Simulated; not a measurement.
CuO:

```xyz
2
Lattice="0.0000 2.1166 2.1166 2.1166 0.0000 2.1166 2.1166 2.1166 0.0000" Properties=species:S:1:pos:R:3 pbc="T T T"
Cu    1.9814    1.9843    0.1219
O     2.2518    2.2488    1.9946
```

The cell comes from a database or a generator and needn't be the stable form of this composition.

```yaml
Program: an electronic-structure code
Task: relaxation of cell and atoms
Functional: PBEsol
Dispersion: D3(BJ)
Potentials_or_basis: built-in PAW
Cutoff: "420 eV (not typed: the program's choice for these potentials)"
k_mesh: 11 × 11 × 11
Occupations: fermi-dirac, width 0.05 eV
Spin: no spin polarisation
```

At the start: volume 9.48 Å³/atom.

Task: How do energy, volume and symmetry change on relaxing?

Result: It ends after 11 steps and the volume is 8.89 Å³/atom (-6.2 %); space group Fm-3m (No. 225, to 0.05 Å).

The path:
```
step  energy change (eV)  largest force (eV/Å)  volume (Å³)
   1              0.0000                0.7786        18.96
   2             -0.0311                0.8544        18.88
   3             -0.1514                1.1255        18.49
   4             -0.2760                0.7292        17.87
   5             -0.3843                0.2809        17.97
   6             -0.3967                0.0863        17.11
   7             -0.4149                0.0087        17.79
   8             -0.4148                0.0000        17.81
   9             -0.4101                0.0000        17.81
  10             -0.4102                0.0000        17.79
  11             -0.4101                0.0000        17.79
```

Final structure:
```
Cu O
1.0
    -0.00001    2.07187    2.07183
     2.07181   -0.00001    2.07183
     2.07182    2.07187   -0.00001
Cu O
1 1
Direct
  0.00000 0.00000 0.00000
  0.50000 0.50000 0.50000
```

Caveat: the plane-wave basis is chosen anew once the cell has moved, so the energies of steps on either side of that aren't comparable; the pressure holds a Pulay correction of +0.9 GPa for the finite cutoff; an odd number of electrons without spin polarisation forces a metal; a magnetic or distorted state may lie lower; the run has no spin polarisation; pairwise dispersion overbinds metals, which lowers pressure and volume; the PAW data sets come from PBE, with cores solved anew for the run's functional, which leaves a small shift of forces and pressure.

Time and hardware: the PBEsol+D3(BJ) cell relaxation behind this (2 atoms in its input) needed 2.4 min (wall time) on 2 threads of Arm Neoverse V1, with a peak memory of 0.59 GiB. Launch command: `dft run input.yaml --threads 2 --pin off --max-ram 5632MiB --backend cpu --events-out ev --progress --plain --runs-dir out`. The host was shared, and the program was a development build.
